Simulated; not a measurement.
The system is SrCo2As2.

```
Sr As Co
1.0
    -1.99076    1.99076    5.72436
     1.99076   -1.99076    5.72436
     1.99076    1.99076   -5.72436
Sr As Co
1 2 2
Direct
  0.00000 0.00000 0.00000
  0.64865 0.64865 0.00000
  0.35135 0.35135 0.00000
  0.25000 0.75000 0.50000
  0.75000 0.25000 0.50000
```

The cell is a database's computed one.

| Item | Value |
| --- | --- |
| Program | unnamed code |
| Task | relaxation of cell and atoms |
| Functional | BLYP |
| Dispersion | D3(BJ) |
| Potentials or basis | built-in PAW |
| Cutoff | 420 eV (not typed: the program's choice for these potentials) |
| k mesh | 9 × 9 × 9 |
| Occupations | fermi-dirac, width 0.05 eV |
| Spin | collinear spin, ferromagnetic start |
| Starting moments | [0.0, 0.0, 0.0, 2.0, 2.0] μB |

At the start: volume 18.15 Å³/atom.

Task: Where does the relaxation end?

Result: It ends after 8 steps and the volume is 17.52 Å³/atom (-3.5 %); space group I4/mmm (No. 139, to 0.05 Å); moment 0.88 μB per cell.

The path:
```
step  energy change (eV)  largest force (eV/Å)  volume (Å³)
   1              0.0000                0.7505        90.75
   2             -0.0588                0.1318        85.41
   3             -0.0722                0.0709        87.35
   4             -0.0731                0.0330        87.49
   5             -0.0742                0.0191        87.67
   6             -0.0743                0.0175        87.57
   7             -0.0744                0.0003        87.60
   8             -0.0734                0.0003        87.60
```

Final structure:
```
Sr As Co
1.0
    -1.95940    1.95940    5.70431
     1.95940   -1.95940    5.70431
     1.95940    1.95940   -5.70431
Sr As Co
1 2 2
Direct
  0.00000 0.00000 0.00000
  0.64157 0.64157 0.00000
  0.35843 0.35843 0.00000
  0.25000 0.75000 0.50000
  0.75000 0.25000 0.50000
```

Caveat: the plane-wave basis is chosen anew once the cell has moved, so the energies of steps on either side of that aren't comparable; the PAW data sets come from PBE, with cores solved anew for the run's functional, which leaves a small shift of forces and pressure.

Timing: the BLYP+D3(BJ) cell relaxation behind this (5 atoms in its input) needed 75 s of wall time on 2 threads of Intel Xeon 6975P-C (Granite Rapids), with a peak memory of 0.81 GiB. Command: `dft run input.yaml --threads 2 --pin off --max-ram 5632MiB --backend cpu --events-out ev --progress --plain --runs-dir out`. The host was shared, so the time is rough. The program was a development build.
